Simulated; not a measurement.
HgTe (P3_121) from a database structure at its r2SCAN+rVV10 geometry. One r2SCAN run serves as the base. The settings are then varied one at a time, some on purpose to values that make no sense. Doubtful ones may also carry a cap on iterations. All numbers are computed, and spin polarisation is off unless an edit sets a moment.

Base input:
```yaml
crystal:
  lattice:
    - [4.5630604669, 0.0, 0.0]
    - [-2.2815302334, 3.9517262833, 0.0]
    - [0.0, 0.0, 10.2914208744]
  atoms:
    - { symbol: Hg, position: [0.3320017666, 0.3320017666, 0.0] }
    - { symbol: Hg, position: [0.0, 0.6679982334, 0.6666666667] }
    - { symbol: Hg, position: [0.6679982334, 0.0, 0.3333333333] }
    - { symbol: Te, position: [0.47089628, 0.47089628, 0.5] }
    - { symbol: Te, position: [0.0, 0.52910372, 0.1666666667] }
    - { symbol: Te, position: [0.52910372, 0.0, 0.8333333333] }
kpoints:
  mp_grid: { grid: [6, 6, 2] }
hamiltonian:
  xc: r2scan
scf:
  occupations: { method: fixed }
  n_extra_bands: 5
output:
  forces: true
  stress: true
  eigenvalues: true
  write_density: true
  write_potential: true
  elf: true
  volumetric_format: npy
```

Base results:
```
Basis set: ecut = 500 eV, 4711 PW (Γ)
Symmetry: 6 space group operations
Space group: P3121 (ITA 152)
k-points: 14 of 72 (time reversal used)
SCF converged after 7 iterations
Free energy (F): -62468.883582 eV
Fermi energy:    9.699036 eV
--- Forces (eV/Å), atoms counted from 1 ---
  atom   1  Hg    -0.00159    -0.00275      0.00000
  atom   2  Hg    -0.00159      0.00275      0.00000
  atom   3  Hg      0.00317      0.00000      0.00000
  atom   4  Te      0.00887      0.01536      0.00000
  atom   5  Te      0.00887    -0.01536      0.00000
  atom   6  Te    -0.01774      0.00000      0.00000
--- Stress (GPa, compression-positive) ---
        1.104778       0.000000       0.000000
        0.000000       1.104778       0.000000
        0.000000       0.000000       1.124883
  P = ⅓ Tr σ = 1.1115 GPa (11.115 kbar)
```
The gap over this mesh is 0.753 eV.

Run as `dft run input.yaml --threads 4 --pin off --max-ram 4608MiB --backend cpu --events-out ev --progress --plain --runs-dir out`. It took 15 s on 4 threads of Intel(R) Xeon(R) Processor @ 2.50GHz (Skylake/Cascade Lake), with other jobs on the host, load about 0.9 per core; peak host memory 0.99 GiB.

Q: These lines are set or replaced. What follows?
```yaml
basis:
  ecutwfc: 600
```

A: 6167 plane waves in place of 4711. Energy, stress and gap stay within 1 meV an atom, 0.1 GPa and 0.005 eV of the base. The base cutoff was converged to that degree.

Q: The input is altered as follows. How does the run end?
```yaml
scf:
  occupations: { method: methfessel_paxton, width: 0.001 }
```

A: Energy, stress and gap stay within 1 meV an atom, 0.1 GPa and 0.005 eV of the base. The width is small against the gap, so it doesn't matter.

Q: These lines are set or replaced. What follows?
```yaml
scf:
  occupations: { method: fermi_dirac, width: 0.001 }
```

A: Energy, stress and gap stay within 1 meV an atom, 0.1 GPa and 0.005 eV of the base. The width is small against the gap, so it doesn't matter.

Q: These lines are set or replaced. What follows?
```yaml
scf:
  mixing: { preconditioner: none }
```

A: It converges in 7 iterations, as the base does. This key steers the way to the solution, not the solution: the results stay as they were.

One of the further runs printed
```
SCF converged after 7 iterations
Free energy (F): -61049.340970 eV
Fermi energy:    9.592569 eV
--- Forces (eV/Å), atoms counted from 1 ---
  atom   1  Hg      0.01864      0.03229      0.00000
  atom   2  Hg      0.01864    -0.03229      0.00000
  atom   3  Hg    -0.03729      0.00000      0.00000
  atom   4  Te      0.04003      0.06934      0.00000
  atom   5  Te      0.04003    -0.06934      0.00000
  atom   6  Te    -0.08007      0.00000      0.00000
--- Stress (GPa, compression-positive) ---
       -2.282737       0.000000       0.000000
        0.000000      -2.282737       0.000000
        0.000000       0.000000      -2.493955
  P = ⅓ Tr σ = -2.3531 GPa (-23.531 kbar)
--- Band table (eV; the first three rows and the last of 14) ---
  k-point 0: bands = […, 7.8777, 8.3448, 8.3448, 9.3566, 9.4015, 9.4015, 10.0706, 11.6566, 11.6566, 12.6995, …]
  k-point 1: bands = […, 8.2854, 8.2854, 8.2932, 9.3375, 9.3375, 9.5926, 10.9236, 10.9236, 11.5736, 12.2452, …]
  k-point 2: bands = […, 7.3917, 8.1735, 8.3330, 8.5167, 9.0590, 9.3898, 10.6320, 11.4694, 11.8498, 12.5078, …]
  k-point 13: bands = […, 6.7464, 6.7464, 7.1055, 7.1055, 7.4710, 8.6094, 11.2395, 11.6868, 11.6868, 13.3486, …]
```

Q: Which setting had been changed?
A. hamiltonian.xc: lda
B. hamiltonian.pseudopotentials: paw, source dft
C. basis.ecutrho_ratio: 12
D. accuracy: low

A: A. The cutoff follows the functional, from 500 to 420 eV. The mean stress moves by -3.46 GPa and the gap on the mesh by -0.275 eV (to 0.478). It's another functional on the same cell, so totals aren't comparable.

Q: These lines are set or replaced. What follows?
```yaml
hamiltonian:
  dispersion: d3bj
```

A: The free energy moves by -189 meV an atom, the mean stress by -0.99 GPa and the gap on the mesh by 0.000 eV (to 0.753). A pairwise correction adds to energy, forces and stress and leaves the bands alone.
```
Warning: the engine holds no damping parameters fitted to this dispersion correction and functional, so the run takes those fitted to r2scan beside the three-body term, which d3bj leaves out (hamiltonian.dispersion, under Limitations)
SCF converged after 7 iterations
Free energy (F): -62470.020558 eV
Fermi energy:    9.699036 eV
--- Forces (eV/Å), atoms counted from 1 ---
  atom   1  Hg    -0.00176    -0.00304      0.00000
  atom   2  Hg    -0.00176      0.00304      0.00000
  atom   3  Hg      0.00351      0.00000      0.00000
  atom   4  Te      0.00993      0.01720      0.00000
  atom   5  Te      0.00993    -0.01720      0.00000
  atom   6  Te    -0.01986      0.00000      0.00000
--- Stress (GPa, compression-positive) ---
        0.118165       0.000000       0.000000
        0.000000       0.118165       0.000000
        0.000000       0.000000       0.138525
  P = ⅓ Tr σ = 0.1250 GPa (1.250 kbar)
```

Spin-orbit coupling is left out; in compounds of Pb, Bi, Tl or Hg it can lower a gap by up to about 1 eV, split its edges or invert the bands.
